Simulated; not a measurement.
Runs of the program on ScSi2. Symmetry: P6/mmm, No. 191, hexagonal system. The conventional cell has a = 3.660 Å, b = 3.660 Å, c = 3.870 Å, α = 90.00°, β = 90.00°, γ = 120.00°. Sc (site symmetry 6/mmm) is surrounded by 12 Si at 2.87 Å. Si (site symmetry -6m2) has 3 Si at 2.11 Å as nearest neighbours.

```tsv
task	level	potentials or basis	spin	U	cell	k mesh	cutoff (eV)	smearing	start of the occupations	double counting	hubbard projectors	basis error allowed	gap on the mesh (eV)	pressure (GPa)
band structure	LDA+U	all-electron LAPW, point nuclei	off	Sc d U = 6 eV	volume scaled by 0.8	8 × 8 × 7	370	cold 0.05 eV	auto	fll	atomic	0.001 eV/atom	-	84.3
single point	PBE	all-electron LAPW, scalar-relativistic	off	-	as given	8 × 8 × 7	301	fermi-dirac 0.05 eV	-	-	-	0.001 eV/atom	none	(a)
single point	PBE	all-electron LAPW, scalar-relativistic	off	-	atoms moved at random, drawn with an rms of 0.05 Å	8 × 8 × 7	325	fermi-dirac 0.05 eV	-	-	-	0.001 eV/atom	none	25.5
atomic charges	PBE+D3(BJ)+U	all-electron LAPW, scalar-relativistic	off	Sc d U = 6 eV	as given	-	301	fermi-dirac 0.1 eV	auto	fll	ortho-atomic	0.001 eV/atom	none	27.6
relaxation of the atoms	BLYP+D4	all-electron PAW datasets made for the crystal	collinear, random start	-	atoms relaxed from: atoms moved at random, drawn with an rms of 0.02 Å	6 × 6 × 5	-	fermi-dirac 0.1 eV	-	-	-	-	none	18.3
```

**Question.** Fill in the values left out.

**Answer.** (a) 25.0.

Caveats: U is the effective U less J, on atomic orbitals that reach past the spheres (some runs); U without spin polarisation on a metal has little footing (some runs); the U is typed as a test and isn't derived for this compound (some runs); pairwise dispersion overbinds metals, which lowers pressure and volume (some runs); so large a pressure means that the cell lies far from this level's equilibrium, or that cutoff or potentials fall short (some runs); the program listed the state as in doubt (some runs); the k mesh is thin for a metal, which can move the energy by tens of meV per atom (some runs).

A gap of «none» marks a metal or a gap under the smearing width.

The runs don't all hold the same shells in valence.

Run times: 5 timed runs behind this (inputs of 3 atoms) took 2.8 s to 2.8 min of wall time each (median 11 s), on 2 threads of AMD EPYC 9R45 (Zen 5) or Intel Xeon Platinum 8375C (Ice Lake). Of these: PBE single point (2 runs), 2.8 to 17 s each; LDA+U band structure, 11 s; BLYP+D4 relaxation, 2.8 min. Launch command: `dft run input.yaml --threads 2 --pin off --max-ram 5120MiB --backend cpu --events-out ev --progress --plain --runs-dir out`. The times give a sense of scale, and aren't a controlled comparison. The hosts were shared, so the times are rough. The program was a development build.
